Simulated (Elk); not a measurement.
# CdS (Fm-3m) in Elk: Wannier functions with PBE

Aim: the Wannier functions of CdS with PBE.

Everything below comes from runs of Elk 11.2.3 (patched build). Logs are shortened: lines on timing, memory, paths and dates and some standing lists are left out, and cuts for length are marked.

**1. The crystal as given**

It takes space group Fm-3m (No. 225, cubic). Conventional cell: a = 5.506 Å, b = 5.506 Å, c = 5.506 Å, α = 90.00°, β = 90.00°, γ = 90.00°. Around Cd (site symmetry m-3m) lie 6 S at 2.75 Å. S (site symmetry m-3m) is surrounded by 6 Cd at 2.75 Å.

Measurements of this composition are mostly on another form, of space group No. 186.

**2. Wannier functions, PBE**

Input file elk_wannier.in:

```
tasks
  550

xctype
  20

rgkmax
  8.0

gmaxvr
  14.0

lmaxapw
  9

lmaxo
  8

nrmtscf
  1.5

nempty
  14

epspot
  1e-06

epsengy
  1e-05

maxscl
  120

stype
  3

swidth
  0.001837466

tshift
  .false.

seedname
  wannier

idxw90
  10-12

projw90
  .true.

lprojw90
  2 1 -1 -1 -1

num_iter
  1500

dis_num_iter
  600

xlwin
  conv_tol = 1e-9
  conv_window = 4
  num_print_cycles = 50

sppath
  './'

avec
  0.00000000000 5.20287711427 5.20287711427
  5.20287711427 0.00000000000 5.20287711427
  5.20287711427 5.20287711427 0.00000000000

atoms
  2
  'Cd.in'
  1
  0.0000000000 0.0000000000 0.0000000000   0.000 0.000 0.000
  'S.in'
  1
  0.5000000000 0.5000000000 0.5000000000   0.000 0.000 0.000

ngridk
  5 5 5
```

Input file Cd.in:

```
 'Cd'                                       : spsymb
 'cadmium'                                  : spname
  -48.0000                                  : spzn
   204912.7176                              : spmass
  0.288675E-06    2.6000    41.8471    600    : rminsp, rmt, rmaxsp, nrmt
  15                                        : nstsp
   1   0   1   2.00000  T                   : nsp, lsp, ksp, occsp, spcore
   2   0   1   2.00000  T
   2   1   1   2.00000  T
   2   1   2   4.00000  T
   3   0   1   2.00000  T
   3   1   1   2.00000  T
   3   1   2   4.00000  T
   3   2   2   4.00000  T
   3   2   3   6.00000  T
   4   0   1   2.00000  T
   4   1   1   2.00000  F
   4   1   2   4.00000  F
   4   2   2   4.00000  F
   4   2   3   6.00000  F
   5   0   1   2.00000  F
   1                                        : apword
    0.1500   0  F                           : apwe0, apwdm, apwve
   0                                        : nlx
   5                                        : nlorb
   0   2                                    : lorbl, lorbord
    0.1500   0  F                           : lorbe0, lorbdm, lorbve
    0.1500   1  F
   1   2                                    : lorbl, lorbord
    0.1500   0  F                           : lorbe0, lorbdm, lorbve
    0.1500   1  F
   2   2                                    : lorbl, lorbord
    0.1500   0  F                           : lorbe0, lorbdm, lorbve
    0.1500   1  F
   1   2                                    : lorbl, lorbord
    0.1500   0  F                           : lorbe0, lorbdm, lorbve
   -2.3934   0  T
   2   2                                    : lorbl, lorbord
    0.1500   0  F                           : lorbe0, lorbdm, lorbve
   -0.4270   0  T
```

Input file S.in:

```
 'S'                                        : spsymb
 'sulphur'                                  : spname
  -16.0000                                  : spzn
   58450.91931                              : spmass
  0.500000E-06    2.2000    35.5775    400    : rminsp, rmt, rmaxsp, nrmt
   7                                        : nstsp
   1   0   1   2.00000  T                   : nsp, lsp, ksp, occsp, spcore
   2   0   1   2.00000  T
   2   1   1   2.00000  T
   2   1   2   4.00000  T
   3   0   1   2.00000  F
   3   1   1   2.00000  F
   3   1   2   2.00000  F
   1                                        : apword
    0.1500   0  F                           : apwe0, apwdm, apwve
   0                                        : nlx
  4    : nlorb
   0   2                                    : lorbl, lorbord
    0.1500   0  F                           : lorbe0, lorbdm, lorbve
    0.1500   1  F
   1   2                                    : lorbl, lorbord
    0.1500   0  F                           : lorbe0, lorbdm, lorbve
    0.1500   1  F
   0   2                                    : lorbl, lorbord
    0.1500   0  F                           : lorbe0, lorbdm, lorbve
   -0.6346   0  T
   2   2
    0.3000   0  F
    0.3000   1  F
```

Input file elk_ground_state.in:

```
tasks
  0

xctype
  20

rgkmax
  8.0

gmaxvr
  14.0

lmaxapw
  9

lmaxo
  8

nrmtscf
  1.5

nempty
  14

epspot
  1e-06

epsengy
  1e-05

maxscl
  120

stype
  3

swidth
  0.001837466

tshift
  .false.

sppath
  './'

avec
  0.00000000000 5.20287711427 5.20287711427
  5.20287711427 0.00000000000 5.20287711427
  5.20287711427 5.20287711427 0.00000000000

atoms
  2
  'Cd.in'
  1
  0.0000000000 0.0000000000 0.0000000000   0.000 0.000 0.000
  'S.in'
  1
  0.5000000000 0.5000000000 0.5000000000   0.000 0.000 0.000

ngridk
  5 5 5
```

Input file wannier.win:

```
length_unit = bohr
num_wann =         3
num_bands =        3
num_iter =     1500
dis_num_iter =      600

trial_step =   0.1000000000E-02

begin unit_cell_cart
bohr
   0.000000000       5.202877114       5.202877114    
   5.202877114       0.000000000       5.202877114    
   5.202877114       5.202877114       0.000000000    
end unit_cell_cart

begin atoms_frac
 Cd   0.000000000       0.000000000       0.000000000    
 S  0.5000000000      0.5000000000      0.5000000000    
end atoms_frac

begin projections
 S:l=1
end projections

mp_grid =      5     5     5

begin kpoints
   0.000000000       0.000000000       0.000000000    
  0.2000000000       0.000000000       0.000000000    
  0.4000000000       0.000000000       0.000000000    
  0.2000000000      0.2000000000       0.000000000    
  0.4000000000      0.2000000000       0.000000000    
  0.6000000000      0.2000000000       0.000000000    
[... 117 lines left out ...]
  0.8000000000       0.000000000       0.000000000    
  0.6000000000       0.000000000       0.000000000    
end kpoints

  conv_tol = 1e-9
  conv_window = 4
  num_print_cycles = 50
```

Potentials or basis: APW+lo.

Command:

```
> export OMP_NUM_THREADS=2; cp elk_ground_state.in elk.in; elk; cp elk_wannier.in elk.in; elk; wannier90.x wannier
```

INFO.OUT:

```text
┌─────────────────────────┐
│ Elk code version 11.2.3 │
└─────────────────────────┘

All units are atomic (Hartree, Bohr, etc.)

┌─────────────────────────────────────────────────┐
│ Ground-state run starting from atomic densities │
└─────────────────────────────────────────────────┘

Lattice vectors :
   0.000000000       5.202877114       5.202877114
   5.202877114       0.000000000       5.202877114
   5.202877114       5.202877114       0.000000000

Reciprocal lattice vectors :
 -0.6038183460      0.6038183460      0.6038183460
  0.6038183460     -0.6038183460      0.6038183460
  0.6038183460      0.6038183460     -0.6038183460

Unit cell volume      :    281.6830413
Brillouin zone volume :   0.8806004517

Muffin-tin inner radius fraction :   0.1000000000E-01

Nuclei treated as point charges

Species : 1 (Cd)
 parameters loaded from : Cd.in
 name : cadmium
 nuclear charge    :   -48.00000000
 electronic charge :    48.00000000
 atomic mass :    204912.7176
 muffin-tin radius :    2.600000000
 number of radial points in muffin-tin :    897
 inner part over the whole radius :   0.9874228195E-02
 number on inner part of muffin-tin    :    645
 approximate nuclear radius :   0.8708852602E-04
 number of mesh points to nuclear radius :    335
 atomic positions (lattice), magnetic fields (Cartesian) :
  1 :   0.00000000  0.00000000  0.00000000    0.00000000  0.00000000  0.00000000

Species : 2 (S)
 parameters loaded from : S.in
 name : sulphur
 nuclear charge    :   -16.00000000
 electronic charge :    16.00000000
 atomic mass :    58450.91931
 muffin-tin radius :    2.200000000
 number of radial points in muffin-tin :    597
 inner part over the whole radius :   0.9945282708E-02
 number on inner part of muffin-tin    :    422
 approximate nuclear radius :   0.6195814986E-04
 number of mesh points to nuclear radius :    199
 atomic positions (lattice), magnetic fields (Cartesian) :
  1 :   0.50000000  0.50000000  0.50000000    0.00000000  0.00000000  0.00000000

Total number of atoms per unit cell :    2
Total muffin-tin volume :    118.2244147
 ratio of muffin-tin to unit cell volume :   0.4197072503

Spin treatment :
 spin-unpolarised

Number of Bravais lattice symmetries :   48
Number of crystal symmetries         :   48
Crystal has inversion symmetry
Real symmetric eigensolver will be used

k-point grid :      5     5     5
k-point offset :    0.000000000       0.000000000       0.000000000
k-point set is reduced with full crystal symmetry group
Total number of k-points :       10

Muffin-tin radius times maximum |G+k| :    8.000000000
 using average radius
Maximum |G+k| for APW functions       :    3.333333333
Maximum (1/2)|G+k|²                   :    5.555555556
Maximum |G| for potential and density :    14.00000000
Constant for pseudocharge density :    9
 order of it for each species :   16  16
 order of it for pair densities of each species (exact exchange by exxq0 0: 18) :   15  11
Radial integration step length :    1

G-vector grid sizes :     35    35    35
Number of G-vectors :    13107

Maximum angular momentum used for
 APW functions            :    9
 outer part of muffin-tin :    8
 inner part of muffin-tin :    2

Total nuclear charge    :   -64.00000000
Total core charge       :    40.00000000
Total valence charge    :    24.00000000
Total excess charge     :    0.000000000
Total electronic charge :    64.00000000

Effective Wigner radius, rₛ :    1.016632617

Number of empty states         :     28
Total number of valence states :     41
Total number of core states    :     40

Third-order local-orbitals added for an l without core states : T
Total number of local-orbitals :     32

Exchange-correlation functional :     20     0     0
[... 21 lines left out ...]

Energies :
 Fermi                       :     0.44213707197988E-01
 sum of occupied eigenvalues :     -3589.4562239247
 electron kinetic            :      6267.1182596085
 core electron kinetic       :      6069.7852223268
 Coulomb                     :     -12082.432544591
 Coulomb potential           :     -9618.5934918321
 nuclear-nuclear             :     -644.40675439289
 electron-nuclear            :     -13271.341540990
 Madelung                    :     -7273.1357986753
 xc potential                :     -237.98099170111
 exchange                    :     -177.18267083982
 correlation                 :     -3.2048554019752
 electron entropic           :    -0.16325294251796E-08
 total energy                :     -5995.7018112262

Density of states at Fermi energy :   0.2996575799E-04
 (states/Hartree/unit cell)

Estimated indirect band gap :   0.5423751331E-01
 from k-point 7 to k-point 1
Estimated direct band gap   :   0.8770859006E-01
 at k-point 1

Charges :
 core                        :    40.00000000
 valence                     :    24.00000000
 interstitial                :    2.943869194
 muffin-tins (core leakage)
  species : 1 (Cd)
   atom 1                    :    46.30562955     (  0.2507624751E-03)
  species : 2 (S)
   atom 1                    :    14.75050126     (  0.6702691527E-04)
 total in muffin-tins        :    61.05613081
 total calculated charge     :    63.99960193
 total charge                :    64.00000000
 error                       :   0.3980742090E-03

┌─────────────────┐
│ Loop number : 2 │
└─────────────────┘

Energies :
 Fermi                       :     0.45547377087110E-01
 sum of occupied eigenvalues :     -3589.4262446515
 electron kinetic            :      6266.8626301842
 core electron kinetic       :      6069.5697443334
 Coulomb                     :     -12082.469093628
 Coulomb potential           :     -9618.5291057941
 nuclear-nuclear             :     -644.40675439289
 electron-nuclear            :     -13271.477109039
 Madelung                    :     -7273.2045407306
 xc potential                :     -237.75976904160
 exchange                    :     -177.18442045497
 correlation                 :     -3.2049623757271
 electron entropic           :    -0.18113058061729E-08
 total energy                :     -5995.9958462759

Density of states at Fermi energy :   0.3343189769E-04
 (states/Hartree/unit cell)

Estimated indirect band gap :   0.5385107231E-01
 from k-point 7 to k-point 1
Estimated direct band gap   :   0.8711802773E-01
 at k-point 1

Charges :
 core                        :    40.00000000
 valence                     :    24.00000000
 interstitial                :    2.945206047
 muffin-tins (core leakage)
  species : 1 (Cd)
   atom 1                    :    46.30961232     (  0.2504824557E-03)
  species : 2 (S)
   atom 1                    :    14.74518163     (  0.6708558786E-04)
 total in muffin-tins        :    61.05479395
 total calculated charge     :    63.99960234
 total charge                :    64.00000000
 error                       :   0.3976621884E-03

RMS change in Kohn-Sham potential (target) :   0.2937936630     (  0.1000000000E-05)
Absolute change in total energy (target)   :   0.2940350497     (  0.1000000000E-04)

[... 13 loops left out; their totals and residuals stand in TOTENERGY.OUT and RMSDVS.OUT ...]

┌──────────────────┐
│ Loop number : 16 │
└──────────────────┘

Energies :
 Fermi                       :     0.18126685301236
 sum of occupied eigenvalues :     -3582.6541670843
 electron kinetic            :      6268.0337574631
 core electron kinetic       :      6069.1851414766
 Coulomb                     :     -12082.868824393
 Coulomb potential           :     -9615.6002783009
 nuclear-nuclear             :     -644.40675439289
 electron-nuclear            :     -13275.058522886
 Madelung                    :     -7275.0686852428
 xc potential                :     -235.08764624647
 exchange                    :     -177.21325087853
 correlation                 :     -3.2090144190768
 electron entropic           :    -0.27142812663456E-05
 total energy                :     -5995.2573349421

Density of states at Fermi energy :   0.9229863577E-01
 (states/Hartree/unit cell)

Estimated indirect band gap :   0.2759494153E-01
 from k-point 7 to k-point 8
Estimated direct band gap   :   0.5668118780E-01
 at k-point 1

Charges :
 core                        :    40.00000000
 valence                     :    24.00000000
 interstitial                :    2.989614165
 muffin-tins (core leakage)
  species : 1 (Cd)
   atom 1                    :    46.50421401     (  0.2406656238E-03)
  species : 2 (S)
   atom 1                    :    14.50617182     (  0.6855477902E-04)
 total in muffin-tins        :    61.01038584
 total calculated charge     :    63.99962196
 total charge                :    64.00000000
 error                       :   0.3780373050E-03

RMS change in Kohn-Sham potential (target) :   0.1141806346E-07 (  0.1000000000E-05)
Absolute change in total energy (target)   :   0.8720005098E-05 (  0.1000000000E-04)

Convergence targets achieved

┌──────────────────┐
│ Loop number : 17 │
└──────────────────┘

Energies :
 Fermi                       :     0.18126684950553
 sum of occupied eigenvalues :     -3582.6541673612
 electron kinetic            :      6268.0337571823
 core electron kinetic       :      6069.1851413168
 Coulomb                     :     -12082.868824422
 Coulomb potential           :     -9615.6002783646
 nuclear-nuclear             :     -644.40675439289
 electron-nuclear            :     -13275.058522894
 Madelung                    :     -7275.0686852399
 xc potential                :     -235.08764617884
 exchange                    :     -177.21325087724
 correlation                 :     -3.2090144192189
 electron entropic           :    -0.27142812895068E-05
 total energy                :     -5995.2573352506

Density of states at Fermi energy :   0.9229863662E-01
 (states/Hartree/unit cell)

Estimated indirect band gap :   0.2759494150E-01
 from k-point 7 to k-point 8
Estimated direct band gap   :   0.5668118763E-01
 at k-point 1

Charges :
 core                        :    40.00000000
 valence                     :    24.00000000
 interstitial                :    2.989614169
 muffin-tins (core leakage)
  species : 1 (Cd)
   atom 1                    :    46.50421401     (  0.2406656244E-03)
  species : 2 (S)
   atom 1                    :    14.50617182     (  0.6855477883E-04)
 total in muffin-tins        :    61.01038583
 total calculated charge     :    63.99962196
 total charge                :    64.00000000
 error                       :   0.3780373056E-03

┌──────────────────────────────┐
│ Self-consistent loop stopped │
└──────────────────────────────┘

Warning : core states of species 1 leak from the muffin-tin :   0.2406656244E-03

Wrote STATE.OUT
```

Wall time 19 s (2 threads of Intel Xeon Platinum 8259CL at 2.50GHz (Skylake/Cascade Lake), shared host); peak memory 0.09 GiB.

What came out:

```
Free energy            : -163139.2630 eV
Band gap on the k mesh : 0.75 eV, indirect (least direct gap 1.54 eV)
Total Wannier spread   : 8.35 Å² over 3 functions
```

Wannier centres (Å) and spreads (Å²):
| function | x | y | z | spread |
| --- | --- | --- | --- | --- |
| 1 | 2.753 | 2.753 | 2.753 | 2.783 |
| 2 | 2.753 | 2.753 | 2.753 | 2.784 |
| 3 | 2.753 | 2.753 | 2.753 | 2.784 |

Caveat: an odd mesh through Γ misses points on the zone boundary, where band edges often lie; some core charge leaks from the spheres.
